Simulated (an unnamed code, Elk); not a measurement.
**Core levels against volume in CdTe**

```
CELL_PARAMETERS angstrom
4.63327 0.00000 0.00000
-2.31663 4.01253 0.00000
0.00000 0.00000 7.60243
ATOMIC_POSITIONS crystal
Cd 0.33333 0.66667 0.00036
Cd 0.66667 0.33333 0.50036
Te 0.33333 0.66667 0.37464
Te 0.66667 0.33333 0.87464
```

Atom numbers follow the list: Cd1, Cd2, Te3, Te4.

The cell is the one relaxed in the Materials Project (mp-12779), not relaxed further here; entries there can be hypothetical.

Level of theory: DFT, PBE, all-electron APW+lo, Dirac cores, scalar-relativistic bands (Elk 11.2.3 with local patches).

Sampling and basis: a Γ-centred 7×7×4 k mesh, Fermi–Dirac smearing of 0.0272 eV, R·Kmax = 8 on the mean sphere radius, lmax = 10, no spin polarisation; the unnamed code's LAPW agrees with Elk's plain run of this crystal within 0.15 eV in the gap (where the two part, Elk's levels and gaps are left out).

The cell is scaled evenly. Fractional coordinates are held (clamped ions).

Sphere radii are held at Cd 2.47, Te 2.47 bohr; cores are solved by the Dirac equation on point nuclei.

Only quantities that a quadratic follows smoothly over the whole series are listed; rougher ones are left out.

```csv
ln(V/Vcell),Cd 4s below the valence top (eV),Te 4p3/2 below the valence top (eV)
-0.0619,102.213,105.787
-0.0408,102.159,105.740
-0.0202,102.109,105.697
-0.0101,102.086,105.677
0.0000,102.064,105.657
0.0100,102.043,105.638
0.0198,102.023,105.620
0.0583,101.953,105.554
```

**Question.** Fit the series: how does the valence top move against each core level?

**Answer.** Least-squares fits y = p0 + p1 x + p2 x² to the rows give Cd 4s below the valence top (eV): p1 = -2.15, p2 = 4.2; Te 4p3/2 below the valence top (eV): p1 = -1.93, p2 = 2.8. Were the core levels fixed on an absolute scale, p1 would be the deformation potential of the valence top; they shift too, and differently on each atom.

**Question.** One run, at ln(V/Vcell) = 0.0392, is withheld. Predict its row.

**Answer.** The fits give 101.986, 105.586; the run gave 101.986, 105.586.

Wall times with 4 atoms in the input: unnamed code, 3.1 min, on one thread of Arm Neoverse processors (where recorded). Some hosts were shared, and the unnamed code was a development build.
